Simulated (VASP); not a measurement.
# HfPd: single point with PBE+D3(BJ)

The system is HfPd.

```
Hf Pd
1.0
     3.29432    0.00000    0.00000
     0.00000    3.29432    0.00000
     0.00000    0.00000    3.29432
Hf Pd
1 1
Direct
  0.00000 0.00000 0.00000
  0.50000 0.50000 0.50000
```

The cell comes from a database or a generator and needn't be the stable form of this composition.

The cell isn't the ideal one: relaxed again under DFT PBE+D3(BJ), scalar-relativistic, plane waves, PAW.

```json
{
  "Program": "VASP 6.6.1",
  "Task": "single point",
  "Functional": "PBE",
  "Dispersion": "D3(BJ)",
  "Potentials or basis": "VASP PAW PBE potentials, release 64 (Hf_pv, Pd)",
  "Cutoff": "520 eV",
  "k mesh": "12 × 12 × 12",
  "Occupations": "gaussian, width 0.1 eV",
  "Spin": "no spin polarisation"
}
```

```yaml
Pressure: -0.9 GPa
Band_gap_on_the_k_mesh: none (metal or under the smearing width)
Dispersion_energy_per_atom: -0.558 eV
```

Levels at points of the mesh, in eV from the Fermi level:
| k point | band 8 | band 9 | band 10 | band 11 | band 12 | band 13 |
| --- | --- | --- | --- | --- | --- | --- |
| (0.00, 0.00, 0.00) | -3.32 | -3.32 | 0.75 | 0.75 | 4.52 | 4.52 |
| (0.50, 0.00, 0.00) | -3.49 | -2.97 | -1.00 | -0.96 | 1.08 | 1.08 |
| (0.50, 0.50, 0.00) | -2.30 | -1.15 | 0.48 | 0.48 | 1.34 | 3.94 |
| (0.50, 0.50, 0.50) | -2.26 | -2.17 | -2.17 | -2.17 | 4.90 | 5.53 |

Run time: 22 s on 1 thread of Intel(R) Xeon(R) 6975P-C (Granite Rapids), with other jobs on the host, peak memory 0.2 GiB.

Caveat: pairwise dispersion overbinds metals, which lowers pressure and volume. The run has no spin-orbit coupling, so splittings on Hf are missing.
